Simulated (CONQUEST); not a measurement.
**HgTe (Coloradoite) under changes of volume**

One of the cells (33.215 Å³/atom); the others are scaled copies at fixed shape and fractional positions:

```
CELL_PARAMETERS angstrom
4.54599 0.00000 0.00000
0.00000 4.54599 0.00000
0.00000 0.00000 6.42900
ATOMIC_POSITIONS crystal
Hg 0.00000 0.00000 0.00000
Hg 0.50000 0.50000 0.50000
Te 0.00000 0.50000 0.25000
Te 0.50000 0.00000 0.75000
```

- Program: CONQUEST 1.3
- Functional: PBEsol
- Potentials or basis: PseudoDojo NC PBEsol, DZP, grid of 48 × 48 × 60 points
- k mesh: 6 × 6 × 4
- Occupations: fermi-dirac, width 0.05 eV
- Spin: no spin polarisation

| volume (Å³/atom) | energy over the lowest point (meV/atom) | pressure (GPa) |
| --- | --- | --- |
| 31.223 | 76.68 | 6.8 |
| 31.887 | 51.45 | 5.3 |
| 32.551 | 31.96 | 4.0 |
| 33.215 | 17.68 | 2.9 |
| 33.880 | ? | ? |
| 34.544 | 2.04 | 0.9 |
| 35.208 | 0.00 | 0.1 |

Task: What does the run at 33.880 Å³/atom give?

Result: Energy over the lowest point 7.79 meV/atom; pressure 1.9 GPa.

Worked out: A Birch-Murnaghan fit of order 3 (a polynomial in V^(-2/3)) to the other rows has its minimum at 35.29 Å³/atom, just outside them, with B0 = V·E''(V) = 41 GPa and B' = 5.0. It gives 7.81 meV/atom at 33.880 Å³/atom, against the run's 7.79, and -dE/dV = 1.9 GPa, against 1.9.

Energies are extrapolated to zero smearing.

Caveats: the basis of atomic orbitals isn't converged, which shifts pressures, moduli and gaps; the run breaks the cell's symmetry a little (some runs).

Cost: 7 timed runs behind this (PBEsol equation of state) needed 24 to 27 s of wall time each (median 26 s), on one thread of Intel Xeon 6975P-C (Granite Rapids). Launch command: `Conquest`. The hosts were shared, so the times are rough.
